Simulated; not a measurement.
Which YAML input does this script hand to the engine? (unnamed code through its Python package)

`kagf3.py`:
```python
"""Fat bands of KAgF3 at high-symmetry points."""

from pathlib import Path

import dft
import pandas as pd

params = {
    "occupations": "cold",
    "smearing_width": 0.1,
    "kgrid": (6, 6, 6),
}


def main() -> None:
    cell = (
        dft.Lattice.of((4.313309, 0.0, 0.0), (0.0, 4.313309, 0.0), (0.0, 0.0, 4.313309))
        .atom("K", (0.5, 0.5, 0.5))
        .atom("Ag", (0.0, 0.0, 0.0))
        .atom("F", (0.0, 0.0, 0.5))
        .atom("F", (0.5, 0.0, 0.0))
        .atom("F", (0.0, 0.5, 0.0))
    )

    points = {"G": (0.0, 0.0, 0.0), "X": (0.0, 0.5, 0.0), "M": (0.5, 0.5, 0.0), "R": (0.5, 0.5, 0.5)}
    job = (
        cell.calculation()
        .occupations(params["occupations"], width=params["smearing_width"])
        .functional(dft.Functional.LDA)
        .kpoints(*params["kgrid"], center="gamma")
        .band_structure(list(points.values()), intervals=1)
        .fat_bands()
    )
    session = job.session()
    planned = session.plan(threads=1)
    outcome = planned.execute()
    summary = outcome.report
    file = Path(outcome.write_results("results")) / "fatbands.tsv"
    names = file.read_text().splitlines()[0].lstrip("# ").split("\t")
    table = pd.read_csv(file, sep="\t", comment="#", names=names)
    near = table[table.e_minus_ef.abs() < 2]
    for ik, label in enumerate(points):
        print(label)
        for _, row in near[near.ik == ik].iterrows():
            main = row[names[4:]].astype(float).nlargest(2)
            print(f"   band {int(row.band):3d} {row.e_minus_ef:7.3f} eV  " + ", ".join(f"{k} {v:.2f}" for k, v in main.items()))


if __name__ == "__main__":
    main()
```

Running `python kagf3.py` prints:
```text
DeckWarning: basis.ecutwfc = 420 eV, auto-derived from the records' recommended cutoffs: set by K (normal level)
G
X
   band  22  -1.882 eV  ag1_l2_4D 0.55, f4_l1_2P 0.45
   band  23  -1.882 eV  ag1_l2_4D 0.55, f4_l1_2P 0.45
   band  24  -0.814 eV  ag1_l2_4D 0.62, f4_l1_2P 0.25
M
   band  20  -1.894 eV  ag1_l2_4D 0.56, f4_l1_2P 0.39
   band  21  -1.894 eV  ag1_l2_4D 0.56, f3_l1_2P 0.39
   band  22  -1.763 eV  ag1_l2_4D 0.78, f3_l1_2P 0.06
   band  23  -1.645 eV  ag1_l2_4D 0.64, f3_l1_2P 0.17
   band  24   0.665 eV  ag1_l2_4D 0.53, f3_l1_2P 0.23
R
   band  20  -1.601 eV  ag1_l2_4D 0.61, f4_l1_2P 0.18
   band  21  -1.601 eV  ag1_l2_4D 0.61, f4_l1_2P 0.19
   band  22  -1.601 eV  ag1_l2_4D 0.61, f2_l1_2P 0.19
   band  23   0.666 eV  ag1_l2_4D 0.53, f4_l1_2P 0.31
   band  24   0.666 eV  ag1_l2_4D 0.53, f2_l1_2P 0.24
```
(Warnings from the package without file and line.)

`input.yaml`:
```yaml
crystal:
  lattice:
    - [4.313309, 0.0, 0.0]
    - [0.0, 4.313309, 0.0]
    - [0.0, 0.0, 4.313309]
  atoms:
    - { symbol: K, position: [0.5, 0.5, 0.5] }
    - { symbol: Ag, position: [0.0, 0.0, 0.0] }
    - { symbol: F, position: [0.0, 0.0, 0.5] }
    - { symbol: F, position: [0.5, 0.0, 0.0] }
    - { symbol: F, position: [0.0, 0.5, 0.0] }
kpoints:
  mp_grid:
    grid: [6, 6, 6]
    shift: [0.0, 0.0, 0.0]
  band_path:
    path:
      - [0.0, 0.0, 0.0]
      - [0.0, 0.5, 0.0]
      - [0.5, 0.5, 0.0]
      - [0.5, 0.5, 0.5]
    npoints: 1
hamiltonian:
  xc: lda
scf:
  occupations:
    method: cold
    width: 0.1
output:
  fatbands: true
```

What to keep in mind:
- The cell holds an odd number of electrons and is run without spin, so a magnetic state may lie lower.
- For a metal this k-point mesh is coarse: on a finer one energies can move by several to tens of meV an atom and pressures by half a GPa or more, differences at one mesh by less.
- This cell is a computed structure, which may not be the phase found in nature.
- Gaps and levels are Kohn-Sham values on a finite set of k-points, without spin-orbit coupling.
- Energies are less the Fermi level and bands count from 0. Only the largest channels are printed, equivalent atoms hold more, and in degenerate sets the split between sites is arbitrary; shells that the potentials lack have no channel.
- Finished in 3.7 s on 1 thread of Arm Neoverse V2, with other jobs on the host, peak memory 0.44 GiB.

(Lines on the test bed's own set-up are left out of the output.)
